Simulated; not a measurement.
# ThS2: a single-point run

The task is a single point on ThS2 that gives the gradients at the nuclei.

Method: Kohn-Sham DFT, with the functional, basis and potentials that each input names (as first typed).

### Step 1. The structure to begin with

It takes space group Pnma (No. 62, orthorhombic). Conventional cell: a = 7.263 Å, b = 4.267 Å, c = 8.617 Å, α = 90.00°, β = 90.00°, γ = 90.00°. Th (site symmetry m) is surrounded by 9 S at 2.74 to 3.13 Å. Around S (site symmetry m) lie 4 Th at 2.74 to 2.95 Å. Around S (site symmetry m) lie 5 Th at 3.01 to 3.13 Å.

As a file:

```cif
data_structure
_symmetry_space_group_name_H-M 'P 1'
_symmetry_Int_Tables_number 1
_cell_length_a 7.2630
_cell_length_b 4.2670
_cell_length_c 8.6170
_cell_angle_alpha 90.000
_cell_angle_beta 90.000
_cell_angle_gamma 90.000
_cell_volume 267.05
loop_
_atom_site_label
_atom_site_type_symbol
_atom_site_fract_x
_atom_site_fract_y
_atom_site_fract_z
_atom_site_occupancy
Th1 Th 0.75000 0.75000 0.12500 1
Th2 Th 0.25000 0.25000 0.87500 1
Th3 Th 0.75000 0.25000 0.62500 1
Th4 Th 0.25000 0.75000 0.37500 1
S1 S 0.15000 0.75000 0.06800 1
S2 S 0.85000 0.25000 0.93200 1
S3 S 0.35000 0.25000 0.56800 1
S4 S 0.65000 0.75000 0.43200 1
S5 S 0.53500 0.75000 0.82000 1
S6 S 0.46500 0.25000 0.18000 1
S7 S 0.96500 0.25000 0.32000 1
S8 S 0.03500 0.75000 0.68000 1
```

### Step 2. Input and run

input.yaml

```yaml
crystal:
  lattice:
    - [7.263, 0.0, 0.0]
    - [0.0, 4.267, 0.0]
    - [0.0, 0.0, 8.617]
  atoms:
    - { symbol: Th, position: [0.75, 0.75, 0.125] }
    - { symbol: Th, position: [0.25, 0.25, 0.875] }
    - { symbol: Th, position: [0.75, 0.25, 0.625] }
    - { symbol: Th, position: [0.25, 0.75, 0.375] }
    - { symbol: S, position: [0.15, 0.75, 0.068] }
    - { symbol: S, position: [0.85, 0.25, 0.932] }
    - { symbol: S, position: [0.35, 0.25, 0.568] }
    - { symbol: S, position: [0.65, 0.75, 0.432] }
    - { symbol: S, position: [0.535, 0.75, 0.82] }
    - { symbol: S, position: [0.465, 0.25, 0.18] }
    - { symbol: S, position: [0.965, 0.25, 0.32] }
    - { symbol: S, position: [0.035, 0.75, 0.68] }
kpoints:
  mp_grid: { grid: [4, 7, 4] }
scf:
  occupations: { method: fermi_dirac, width: 0.02 }
  max_iter: 80
hamiltonian:
  xc: pbe
  pseudopotentials: { kind: paw }
  hubbard: { sites: [{ species: Th, l: f, u_eff: 20.0 }] }
output:
  forces: true
  stress: true
  populations: true
  efg: { quadrupole_moments_barn: { S: -0.0694 }, contact_densities: true }
```

Run with:

```sh
> dft run input.yaml --threads 1 --pin off --max-ram 3072MiB --backend cpu --events-out ev --progress --plain --runs-dir out
```

What happens when this is run?

This run ends as converged, with warnings (gradients without spin orbit). That alone doesn't make the input a sound one.

In the input, hamiltonian.hubbard.sites is [{species: Th, l: f, u_eff: 20.0}]. The Hubbard parameter is far from any physical value.

The test: delete hamiltonian.hubbard.sites.

Cost: of two timed runs behind this (inputs of 12 atoms), the shorter took 45 s of wall time and the longer 59 s, on one thread of AMD EPYC 7R43 (Zen 3). The hosts were shared, and the program was a development build.
